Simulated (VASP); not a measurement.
# Al2O3 (R3m) in VASP: reference runs

Reference runs on Al2O3: the cell as given and a disturbed copy.

Everything below comes from runs of VASP 6.6.1. Logs are shortened: lines on timing, memory, paths and dates and some standing lists are left out, and cuts for length are marked.

### Step 1. The structure

Symmetry: R3m, No. 160, trigonal system. The conventional cell has a = 3.002 Å, b = 3.002 Å, c = 17.300 Å, α = 90.00°, β = 90.00°, γ = 120.00°. Al (site symmetry 3m) is surrounded by 5 O at 1.73 to 1.96 Å. Around Al (site symmetry 3m) lie 6 O at 1.96 to 1.98 Å. O (site symmetry 3m) is surrounded by 4 Al at 1.96 Å. O (site symmetry 3m) has 4 Al at 1.92 to 1.98 Å as nearest neighbours. O (site symmetry 3m) has 3 Al at 1.73 Å as nearest neighbours.

Measurements of this composition are mostly on another form, of space group No. 167.

### Step 2. Single point, PBE

The input, INCAR:

```
SYSTEM = Al2O3
  PREC = Accurate
  ENCUT = 520
  EDIFF = 1E-7
  ISMEAR = -1
  SIGMA = 0.05
  LREAL = .False.
  LASPH = .True.
  NELM = 60
  ALGO = Normal
  ISIF = 2
  LWAVE = .False.
  LCHARG = .True.
  GGA = PE
  LELF = .True.
  LVHAR = .True.
  NBANDS = 20
```

The input, KPOINTS:

```
Automatic mesh
0
Gamma
  10 10 10
  0 0 0
```

The input, POSCAR:

```
Al2O3
1.0
    1.5008432480      0.8665122532      5.7667137800
   -1.5008432480      0.8665122532      5.7667137800
    0.0000000000     -1.7330245065      5.7667137800
Al O
2 3
Direct
    0.3067396100      0.3067396100      0.3067396100
    0.8070612800      0.8070612800      0.8070612800
    0.1934948100      0.1934948100      0.1934948100
    0.4178758700      0.4178758700      0.4178758700
    0.9718274100      0.9718274100      0.9718274100
```

Potentials or basis: VASP PAW PBE potentials, release 64 (Al, O).

The run is started by

```console
$ cat potpaw_PBE.64/Al/POTCAR potpaw_PBE.64/O/POTCAR > POTCAR
$ mpirun -np 1 vasp_std > vasp.out
```

OUTCAR:

```text
SYSTEM = Al2O3
   PREC = Accurate
   ENCUT = 520
   EDIFF = 1E-7
   ISMEAR = -1
   LREAL = .False.
   LASPH = .True.
   NELM = 60
   ISIF = 2
   GGA = PE

 ion  position               nearest neighbor table
   1  0.307  0.307  0.307-   5 1.73   5 1.73   5 1.73   4 1.92   3 1.96   2 3.36   2 3.36   2 3.36

   2  0.807  0.807  0.807-   3 1.96   3 1.96   3 1.96   4 1.98   4 1.98   4 1.98   1 3.36   1 3.36
                             1 3.36
   3  0.193  0.193  0.193-   1 1.96   2 1.96   2 1.96   2 1.96
   4  0.418  0.418  0.418-   1 1.92   2 1.98   2 1.98   2 1.98
   5  0.972  0.972  0.972-   1 1.73   1 1.73   1 1.73

  LATTYP: Found a trigonal (rhomboedric) cell.
 ALAT       =     6.0214916558
 COS(alpha) =     0.8757511181

  Lattice vectors:

 A1 = (   1.5008432480,   0.8665122532,   5.7667137800)
 A2 = (  -1.5008432480,   0.8665122532,   5.7667137800)
 A3 = (   0.0000000000,  -1.7330245065,   5.7667137800)

Analysis of symmetry for initial positions (statically):
=====================================================================
 Subroutine PRICEL returns:
 Original cell was already a primitive cell.

 Routine SETGRP: Setting up the symmetry group for a
 trigonal (rhombohedral) supercell.

 Subroutine GETGRP returns: Found  6 space group operations
 (whereof  6 operations were pure point group operations)
 out of a pool of 12 trial point group operations.

The static configuration has the point symmetry C_3v.

Analysis of symmetry for dynamics (positions and initial velocities):
=====================================================================
 Subroutine PRICEL returns:
 Original cell was already a primitive cell.

 Routine SETGRP: Setting up the symmetry group for a
 trigonal (rhombohedral) supercell.

 Subroutine GETGRP returns: Found  6 space group operations
 (whereof  6 operations were pure point group operations)
 out of a pool of 12 trial point group operations.

The dynamic configuration has the point symmetry C_3v.

 Subroutine INISYM returns: Found  6 space group operations
 (whereof  6 operations are pure point group operations),
 and found     1 'primitive' translations

----------------------------------------------------------------------------------------

                                     Primitive cell

  volume of cell :      44.9976

  direct lattice vectors                    reciprocal lattice vectors
     1.500843248  0.866512253  5.766713780     0.333146050  0.192341962  0.057802996
[... 96 lines left out ...]
   IBRION =     -1    ionic relax: 0-MD 1-quasi-New 2-CG
   NFREE  =      0    steps in history (QN), initial steepest desc. (CG)
   ISIF   =      2    stress and relaxation
   ISYM   =      2    0-nonsym 1-usesym 2-fastsym
   POTIM  = 0.5000    time-step for ionic-motion
   TEBEG  =    0.0;   TEEND  =   0.0 temperature during run
   PSTRESS=    0.0 pullay stress
   NELECT =      24.0000    total number of electrons
   NUPDOWN=      -1.0000    fix difference up-down
   EMIN   =  10.00;   EMAX   =-10.00  energy-range for DOS
   EFERMI =   0.00;   METHOD = LEGACY
   ISMEAR =    -1;   SIGMA  =   0.05  broadening in eV -4-tet -1-fermi 0-gaus
   EFERMI_NEDOS =   21; number of points for ismear=-14 and -15
   IALGO  =     38    algorithm
   IMIX   =      4    mixing-type and parameters
     AMIX     =   0.40;   BMIX     =  1.00
     AMIX_MAG =   1.60;   BMIX_MAG =  1.00
  volume/ion in A,a.u.               =       9.00        60.73
  Fermi-wavevector in a.u.,A,eV,Ry     =   1.327645  2.508886 23.982196  1.762642
  Thomas-Fermi vector in A             =   2.456942
   LORBIT       =      0    0 simple, 1 ext, 2 COOP (PROOUT), +10 PAW based schemes
   GGA     = PE    functional components
   LHFCALC =     F    Hartree Fock is set to
   AEXX    =    0.0000 exact exchange contribution
   IVDW    =     0    specifies the selected vdW correction
   LEPSILON=     F    determine dielectric tensor
   LRPA    =     F    only Hartree local field effects (RPA)
 non-spin polarized calculation
  energy-cutoff  :      520.00
  volume of cell :       45.00
 maximum number of plane-waves:      1236
 NGX is ok and might be reduce to    48
   NGX = 23   NGY = 23   NGZ = 23

 number of electron      24.0000000 magnetization

 Free energy of the ion-electron system (eV)
  ---------------------------------------------------
  ext. energy  EPLUGINS =         0.00000000
  ---------------------------------------------------
  free energy    TOTEN  =       -36.91308120 eV

  energy without entropy =      -36.91308120  energy(sigma->0) =      -36.91308120

 E-fermi :   7.3111     XC(G=0): -11.3538

 val. band max:        6.3340762524   @ k =   0.0000   0.0000   0.0000
 cond. band min:      10.6342835633   @ k =   0.0000   0.0000   0.0000
 fundamental gap:      4.3002073108
 Fermi energy:         7.3111271616

 k-point     1 :       0.0000    0.0000    0.0000
  band No.  band energies     occupation
      1     -13.5234      2.00000
      2     -11.7568      2.00000
      3     -10.6029      2.00000
      4       1.3047      2.00000
      5       1.8694      2.00000
      6       2.4400      2.00000
[... 541 lines left out ...]
     19      19.6145      0.00000
     20      21.1880      0.00000

 [... further k-points ...]

------------------------ aborting loop because EDIFF is reached ----------------------------------------

  FORCE on cell =-STRESS in cart. coord.  units (eV):
  Direction    XX          YY          ZZ          XY          YZ          ZX
  --------------------------------------------------------------------------------------
  -------------------------------------------------------------------------------------
  Total        2.2678393      2.2678393      1.9148940      0.0000000     -0.0000000      0.0000000
  in kB       80.7482604     80.7482604     68.1813540      0.0000000     -0.0000000      0.0000000
  external PRESSURE =      76.5592916 kB  Pullay stress =       0.0000000 kB

 VOLUME and BASIS-vectors are now :
 -----------------------------------------------------------------------------
  energy-cutoff  :      520.00
  volume of cell :       45.00
      direct lattice vectors                 reciprocal lattice vectors
     1.500843248  0.866512253  5.766713780     0.333146050  0.192341962  0.057802996
    -1.500843248  0.866512253  5.766713780    -0.333146050  0.192341962  0.057802996
     0.000000000 -1.733024507  5.766713780     0.000000000 -0.384683923  0.057802996

 POSITION                                       TOTAL-FORCE (eV/Angst)
 -----------------------------------------------------------------------------------
      0.00000     -0.00000      5.30664         0.000000     -0.000000      0.000990
      0.00000     -0.00000     13.96227         0.000000      0.000000     -0.021402
      0.00000     -0.00000      3.34749         0.000000     -0.000000      0.077276
      0.00000     -0.00000      7.22931         0.000000      0.000000     -0.048176
      0.00000     -0.00000     16.81275         0.000000      0.000000     -0.008688
 -----------------------------------------------------------------------------------
    total drift:                                0.000000     -0.000000     -0.000087

  FREE ENERGIE OF THE ION-ELECTRON SYSTEM (eV)
  ---------------------------------------------------
  free  energy   TOTEN  =       -36.9130812033 eV

  energy  without entropy=      -36.9130812033  energy(sigma->0) =      -36.91308120
```

It took 8 min on 1 thread of Intel Xeon Platinum 8175M at 2.50GHz (Skylake/Cascade Lake), shared host; peak memory 0.33 GiB.

Results:

| Item | Value |
| --- | --- |
| Free energy | -36.9131 eV |
| Pressure | 7.7 GPa |
| Largest force | 0.077 eV/Å |
| Band gap on the k mesh | 4.30 eV, direct |

Forces on the atoms (eV/Å):
```
Al   0.000  0.000  0.001
Al   0.000  0.000 -0.021
O    0.000  0.000  0.077
O    0.000  0.000 -0.048
O    0.000  0.000 -0.009
```

Levels at points of the mesh, in eV from the valence-band top:
| k point | band 8 | band 9 | band 10 | band 11 | band 12 | band 13 | band 14 | band 15 | band 16 | band 17 |
| --- | --- | --- | --- | --- | --- | --- | --- | --- | --- | --- |
| (0.00, 0.00, 0.00) | -1.90 | -1.90 | -1.02 | -1.02 | 0.00 | 4.30 | 7.71 | 7.87 | 12.54 | 12.54 |
| (0.50, 0.00, 0.00) | -3.00 | -2.91 | -2.34 | -1.14 | -0.89 | 6.95 | 8.13 | 9.60 | 11.62 | 12.49 |
| (0.50, 0.50, 0.00) | -2.63 | -2.56 | -2.36 | -1.42 | -1.19 | 6.76 | 8.22 | 9.21 | 11.89 | 12.64 |
| (0.50, 0.50, 0.50) | -1.83 | -1.83 | -1.81 | -1.08 | -1.08 | 5.78 | 6.48 | 7.69 | 12.47 | 12.47 |

(Continued in part 2 of 2.)
